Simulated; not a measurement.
All numbers below come from DFT PBE, scalar-relativistic, plane waves, PAW. All cells share a 420 eV cutoff and Γ-centred k meshes spaced at most about 0.3 Å⁻¹ (2π included). Spin is collinear.

All energies are static (0 K, no zero-point motion).

Compare these two cells of NiCl2, each relaxed at this level.

A. (parallel moments up to 1.5 μB)

```
CELL_PARAMETERS angstrom
1.68949 0.97543 6.88584
-1.68949 0.97543 6.88584
0.00000 -1.95086 6.88584
ATOMIC_POSITIONS crystal
Ni 0.00317 0.00317 0.00317
Cl 0.73715 0.73715 0.73715
Cl 0.59298 0.59298 0.59298
```

B. (parallel moments up to 1.5 μB)

```
CELL_PARAMETERS angstrom
1.74702 1.00864 6.63561
-1.74702 1.00864 6.63561
0.00000 -2.01728 6.63561
ATOMIC_POSITIONS crystal
Ni 0.00000 0.00000 0.00000
Cl 0.26773 0.26773 0.26773
Cl 0.73227 0.73227 0.73227
```

Task: Which is lower in energy, and by how much?

Result: B is lower, by 0.31 eV/atom. A has the 3R molybdenite type, space group R3m (No. 160), 22.7 Å³/atom and a gap of 0.14 eV on its mesh; B has the cadmium chloride type, space group R-3m (No. 166), 23.4 Å³/atom and a gap of 1.17 eV. Counting Cl atoms around Ni (those within 1.25 times the shortest such distance or 1.15 times the sum of covalent radii), A and B both have Ni 6. Origin: A, invented; B, reached from a Materials Project cell, among other starts.

Weakly bound directions are ill-defined at this level, which has no dispersion term (R3m, R-3m), and this can change margins and order among such cells. Kohn–Sham gaps at this level usually fall short of measured ones. No Hubbard U is applied to the 3d shell of Ni. Another magnetic order may lie lower. Cells relaxed within their symmetry can be saddle points.
